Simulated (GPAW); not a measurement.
# Pd (P6_3/mmc) in GPAW: equation of state

How stiff is Pd in PBEsol, and what volume does it want? The cell is scaled to several volumes.

Program: GPAW 26.7.0. These are calculated values, not measurements. Logs are shortened: lines on timing, memory, paths and dates and some standing lists are left out, and cuts for length are marked. The log counts tension as positive stress, the text compression.

### Step 1. The structure

Symmetry: P6_3/mmc, No. 194, hexagonal system. Conventional cell: a = 2.784 Å, b = 2.784 Å, c = 4.629 Å, α = 90.00°, β = 90.00°, γ = 120.00°. Pd (site symmetry -6m2) has 12 Pd at 2.78 to 2.82 Å as nearest neighbours.

This isn't the form of Pd at room conditions, which is fcc.

### Step 2. Equation of state, PBEsol

run.py

```python
from ase import Atoms
from ase.eos import EquationOfState
from ase.io import Trajectory
from ase.units import GPa
from gpaw import GPAW, PW, setup_paths

setup_paths.insert(0, '.')

atoms = Atoms(['Pd', 'Pd'],
              cell=[[2.7836650458, 0.0, 0.0],
                    [-1.3918325229, 2.4107246453, 0.0],
                    [0.0, 0.0, 4.628893]],
              scaled_positions=[[0.3333333333, 0.6666666667, 0.25],
                                [0.6666666667, 0.3333333333, 0.75]],
              pbc=True)

traj = Trajectory('eos.traj', 'w')
volumes, energies = [], []
for x in [0.94, 0.96, 0.98, 1.0, 1.02, 1.04, 1.06]:
    a = atoms.copy()
    a.set_cell(atoms.cell * x**(1 / 3), scale_atoms=True)
    calc = GPAW(mode=PW(600),
                xc='PBEsol',
                kpts={'size': (11, 11, 6), 'gamma': True},
                occupations={'name': 'fermi-dirac', 'width': 0.05},
                nbands=29,
                convergence={'density': 1e-05, 'energy': 1e-05},
                maxiter=150,
                txt=f'eos-{x:.2f}.txt')
    a.calc = calc
    energies.append(a.get_potential_energy(force_consistent=True))
    volumes.append(a.get_volume())
    p = -a.get_stress()[:3].mean() / GPa
    calc.write(f'eos-{x:.2f}.gpw')
    traj.write(a)
    print(f'{x:.2f} {volumes[-1]:10.4f} A^3 {energies[-1]:14.6f} eV {p:9.3f} GPa', flush=True)

v0, e0, B = EquationOfState(volumes, energies, eos='birchmurnaghan').fit()
print(f'V0 = {v0:.4f} A^3, E0 = {e0:.6f} eV, B0 = {B / GPa:.2f} GPa')
```

Potentials or basis: PAW data sets generated in the run's folder for this functional, pw.

Launch:

```sh
$ gpaw-setup -f PBEsol Pd
$ OMP_NUM_THREADS=1 python run.py
```

What it wrote:

```text
__  _  _
 | _ |_)|_||  |
 |__||  | ||/\| - 26.7.0

Input parameters:
  mode=PW(ecut=600.0),
  convergence={'density': 1e-05, 'energy': 1e-05},
  kpts=MonkhorstPack(size=(11, 11, 6), gamma=True),
  maxiter=150,
  nbands=29,
  occupations=Occupations(name='fermi-dirac', width=0.05),
  xc=XC(name='PBEsol')

Diagonalizing LCAO Hamiltonian
Converting LCAO to pw mode

          Pd

        Pd

Atoms  # Å, Bohr magnetons
|   | symbol |         x |        y |        z |    initial magnetic moments |
|---|--------|-----------|----------|----------|-----------------------------|
| 0 |     Pd | -0.000000 | 1.574342 | 1.133600 | ( 0.0000,  0.0000,  0.0000) |
| 1 |     Pd |  1.363420 | 0.787171 | 3.400799 | ( 0.0000,  0.0000,  0.0000) |

Unit cell  # Å
| periodic |         x |        y |        z |  lengths |     angles |
|----------|-----------|----------|----------|----------|------------|
|      yes |  2.726840 | 0.000000 | 0.000000 | 2.726840 |  90.000000 |
|      yes | -1.363420 | 2.361512 | 0.000000 | 2.726840 |  90.000000 |
|      yes |  0.000000 | 0.000000 | 4.534399 | 4.534399 | 120.000000 |

Number of symmetries: 12
Symmetry operations  # r_c * U_cc + t_c -> r_c
|    | kind |            matrix            |
|----|------|------------------------------|
|  0 |  σ   |  1, 1, 0,  0,-1, 0,  0, 0, 1 |
|  1 |  S6  |  1, 1, 0, -1, 0, 0,  0, 0,-1 |
|  2 |  E   |  1, 0, 0,  0, 1, 0,  0, 0, 1 |
|  3 |  C2  |  1, 0, 0, -1,-1, 0,  0, 0,-1 |
|  4 |  C2  |  0, 1, 0,  1, 0, 0,  0, 0,-1 |
|  5 |  C3  |  0, 1, 0, -1,-1, 0,  0, 0, 1 |
|  6 |  S6  |  0,-1, 0,  1, 1, 0,  0, 0,-1 |
|  7 |  σ   |  0,-1, 0, -1, 0, 0,  0, 0, 1 |
|  8 |  σ   | -1, 0, 0,  1, 1, 0,  0, 0, 1 |
|  9 |  i   | -1, 0, 0,  0,-1, 0,  0, 0,-1 |
| 10 |  C3  | -1,-1, 0,  1, 0, 0,  0, 0, 1 |
| 11 |  C2  | -1,-1, 0,  0, 1, 0,  0, 0,-1 |

BZ-sampling:
  Number of BZ points: 726
  Number of IBZ points: 84

  Monkhorst-Pack size: [11, 11, 6]
  Monkhorst-Pack shift: [0.0, 0.0, 0.08333333333333333]

K-points  # in reciprocal-cell coordinates
|     |                                coordinates |     weight |
|-----|--------------------------------------------|------------|
|   0 | (  0.00000000,   0.00000000,   0.00000000) | 0.00137741 |
|   1 | (  0.00000000,   0.00000000,   0.16666667) | 0.00275482 |
|   2 | (  0.00000000,   0.00000000,   0.33333333) | 0.00275482 |
|   3 | (  0.00000000,   0.00000000,   0.50000000) | 0.00137741 |
|   4 | (  0.09090909,   0.00000000,  -0.33333333) | 0.00826446 |
|   5 | (  0.09090909,   0.00000000,  -0.16666667) | 0.00826446 |
|   6 | (  0.09090909,   0.00000000,   0.00000000) | 0.00826446 |
|   7 | (  0.09090909,   0.00000000,   0.16666667) | 0.00826446 |
|   8 | (  0.09090909,   0.00000000,   0.33333333) | 0.00826446 |
|   9 | (  0.09090909,   0.00000000,   0.50000000) | 0.00826446 |
| ... |                                            |            |
|  83 | (  0.45454545,   0.45454545,   0.50000000) | 0.00826446 |

Plane wave coefficients: 996
Cutoff: 600.0 eV

Spin-components: 1 (collinear spins)
Bands:           29
Projectors:      12
Spin-degeneracy: 2
Datatype:        complex128

Parallelization:
  kpt:    1
  domain: 1
  band:   1

Density:
  Valence electrons: 32.0
  Components: 1
  Grid points: [16 16 27]
  Charge: 0.0  # |e|

Potential:
  Grid points: [16 16 27]

species:
  Pd:
    name:    Palladium
    Z:       46.0
    valence: 16
    core:    30
    charge:  0.0  # [|e|]
    compensation charges:
      type: gauss
      rc: 0.38  # [Å]
      lmax: 2
    cutoffs:
      filter: 2.38  # [Å]
      core: 2.28  # [Å]
    projectors
    | kind |    occ | energy [eV] | rcut [Å] |
    |------|--------|-------------|----------|
    |   5s |  0.000 |      -3.290 |    1.228 |
    |   4p |  6.000 |     -51.151 |    1.360 |
    |   5p |  0.000 |      -0.235 |    1.360 |
    |   4d | 10.000 |      -4.049 |    1.228 |
    |    s |        |      23.922 |    1.228 |
    |    d |        |      23.162 |    1.228 |

    Using partial waves for Pd as LCAO basis

Reference energy: -274321.200371  # eV

eigensolver:
  PPCG
  Converge bands: occupied
  niter=2

density mixing:
  MSR1-Mixer
  Pratt-step length: 0.05
  Maximum mixing coefficient: 0.75
  Old densities: 10
  SVD Regularization: 0.005
  Good broyden scale: 1.0
  Trust region scale: 1.0
  Backstep threshold: 4.0
  History deletion threshold: 6.0
  Fourier metric: weight=20.0, sigma=0.015

occupation numbers:
  Fermi-Dirac:
    width: 0.0500  # eV

poisson solver:
  ecut: 4800.0  # eV

xc functional:
  name: PBEsol with 2 nearest neighbor stencil

convergence criteria:
- Maximum integral of absolute [dens]ity change: 1e-05 electrons / valence electron
- Maximum [total energy] change in last 3 cyles: 1e-05 eV / valence electron
- Maximum integral of absolute [eigenst]ate change: 4e-08 eV^2 / valence electron
maximum number of iterations: 150

SCF iterations
|iter     | |      energy | eigst |  dens |
|---------|-|-------------|-------|-------|
|iter:   1| |  -11.292824 | +0.10 |       |
|iter:   2| |  -10.757896 | -2.33 | -0.96 |
|iter:   3| |   -9.129254 | -1.22 | -1.02 |
|iter:   4| |   -9.107309 | -3.15 | -2.01 |
|iter:   5| |   -9.100116 | -3.61 | -2.18 |
|iter:   6| |   -9.100124 | -5.92 | -3.72 |
|iter:   7| |   -9.100128c| -6.59 | -4.22 |
|iter:   8| |   -9.100128c| -7.84c| -4.96 |
|iter:   9| |   -9.100128c| -8.38c| -5.47c|

Converged in 9 steps
Energy contributions relative to reference atoms: (reference = -274321.200371)

Energy contributions:
  Kinetic:          -7.933247
  Coulomb:          -1.306872
  Zero:             -0.303394
  External:          0.000000
  Xc:                0.465665
  Entropy:          -0.044563
  Spinorbit:         0.000000
  ----------------------------
  Free energy:      -9.122410
  Extrapolated:     -9.100128

dipole moment: (-0.000000, -0.000001, -0.000001)  # |e|*Ang

Fermi level: 9.532
Eigenvalues  # (at kpt = [0.000, 0.000, 0.000])
| band index |      eig [eV] | occ [0-2] |
|------------|---------------|-----------|
|          0 |       -40.489 |     2.000 |
|        ... |               |           |
|          9 |         6.712 |     2.000 |
|         10 |         6.712 |     2.000 |
|         11 |         7.079 |     2.000 |
|         12 |         7.079 |     2.000 |
|         13 |         7.797 |     2.000 |
|         14 |         7.797 |     2.000 |
|         15 |         9.278 |     1.988 |
|         16 |         9.278 |     1.988 |
|         17 |        10.241 |     0.000 |
|         18 |        16.594 |     0.000 |
|         19 |        26.821 |     0.000 |
|         20 |        28.591 |     0.000 |
|         21 |        29.397 |     0.000 |
|         22 |        32.893 |     0.000 |
|         23 |        32.893 |     0.000 |
|         24 |        34.313 |     0.000 |
|        ... |               |           |
|         28 |        35.728 |     0.000 |

No gap
No difference between direct/indirect transitions

Stress tensor  # eV/Ang^3
|         x |         y |         z |
|-----------|-----------|-----------|
| -0.003827 | -0.000000 |  0.000000 |
| -0.000000 | -0.003827 | -0.000000 |
|  0.000000 | -0.000000 | -0.006165 |

# Writing to eos-0.94.gpw (mode='')
```

It took 3.7 min on 1 thread of Arm Neoverse V2, shared host; peak memory 0.34 GiB.

What came out:

```
Equilibrium volume                        : 14.65 Å³/atom (rough: see the caveat)
Bulk modulus at fixed shape and positions : 201 GPa (rough)
```

Energy against volume, from the lowest point:
```
volume (Å³/atom)  energy (meV/atom)
          14.600               0.00
          14.910               2.59
          15.221              12.58
          15.531              28.99
          15.842              50.96
          16.153              77.74
          16.463             108.74
```

Caveat: the minimum lies near or beyond the end of the volumes run; the cell was scaled at fixed shape and fractional positions, which overstates the stiffness of a crystal with free parameters, most of all of layers and chains.
